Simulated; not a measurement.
# Relaxing SnSb

The calculation used DFT PBE, scalar-relativistic, plane waves, PAW. (420 eV cutoff, 15×15×15 k-mesh, Gaussian smearing of 0.10 eV, no spin polarisation)

What was changed: relaxed at 60 GPa.

A cell with an odd number of electrons and no spin polarisation is a metal by construction and may be lower with spin.

Other phases may be more stable at this pressure.

Input:

```yaml
crystal:
  lattice:
    - [1.9335100836, 1.1163125672, 3.1583695652]
    - [-1.9335100836, 1.1163125672, 3.1583695652]
    - [0.0, -2.2326251345, 3.1583695652]
  atoms:
    - { symbol: Sn, position: [0.0, 0.0, 0.0] }
    - { symbol: Sb, position: [0.5, 0.5, 0.5] }
basis:
  ecutwfc: 420
kpoints:
  mp_grid: { grid: [15, 15, 15] }
hamiltonian:
  xc: pbe
scf:
  occupations: { method: gaussian, width: 0.1 }
output:
  forces: true
  stress: true
  eigenvalues: true
relax:
  adjacent_minimum: "off"
  f_tol: 0.008
  max_steps: 50
  cell: { stress_tol: 0.08, p_target: 60.0 }
```

F is the free energy. Steps run on the plane waves of an earlier cell, but the last one, and at times one on the way, on a freshly chosen basis, so a repeated geometry can differ a little in energy. The relaxation lowers the enthalpy F + PV at the target pressure, so F itself can rise.

At step 2 F + PV rises: a step can overshoot before the optimiser corrects it.

Steps:

```
step F − F(1) (eV) largest force component (eV/Å) V (Å³/atom) P (GPa)
   1         0.0000                           0.000       20.451    46.38
   2         2.3863                           0.000       17.604    93.32
   3         0.5949                           0.000       19.535    58.20
   4         0.6829                           0.000       19.415    59.94
   5         0.6841                           0.000       19.415    59.95
```

Relaxed structure:

```
CELL_PARAMETERS angstrom
1.89988 1.09690 3.10545
-1.89988 1.09690 3.10545
0.00000 -2.19380 3.10545
ATOMIC_POSITIONS crystal
Sn 0.00000 0.00000 0.00000
Sb 0.50000 0.50000 0.50000
```

Symmetry: Fm-3m, No. 225, cubic system. The conventional cell has a = 5.375 Å, b = 5.375 Å, c = 5.375 Å, α = 90.00°, β = 90.00°, γ = 90.00°. Sn (site symmetry m-3m) is surrounded by 6 Sb at 2.69 Å. Sb (site symmetry m-3m) has 6 Sn at 2.69 Å as nearest neighbours.

The run converged. The run took about 2.3 core-minutes.